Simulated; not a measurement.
Input and command of a plane-wave DFT calculation:

```yaml
crystal:
  lattice:
    - [-1.9137825, 1.9137825, 3.0575]
    - [1.9137825, -1.9137825, 3.0575]
    - [1.9137825, 1.9137825, -3.0575]
  atoms:
    - { symbol: Tl, position: [0.0, 0.0, 0.0] }
    - { symbol: F, position: [0.5, 0.5, 0.0] }
basis:
  ecutwfc: 500
kpoints:
  mp_grid: { grid: [10, 10, 10] }
hamiltonian:
  xc: r2scan
scf:
  occupations: { method: gaussian, width: 0.05 }
output:
  forces: true
  stress: true
  eigenvalues: true
```

```bash
dft run input.yaml --threads 1 --pin off --max-ram 2560MiB --backend cpu --events-out ev --progress --plain --runs-dir out
```

Processor: Arm Neoverse V1, 1 thread, on a host shared with other jobs.

How long does it run, and how much memory does it take?

About 8.2 s on 1 thread of Arm Neoverse V1, with other jobs on the host, peak memory 0.46 GiB. It solves 14 bands at 102 k points (the mesh reduced by symmetry) with about 1143 plane waves, in 7 SCF iterations.
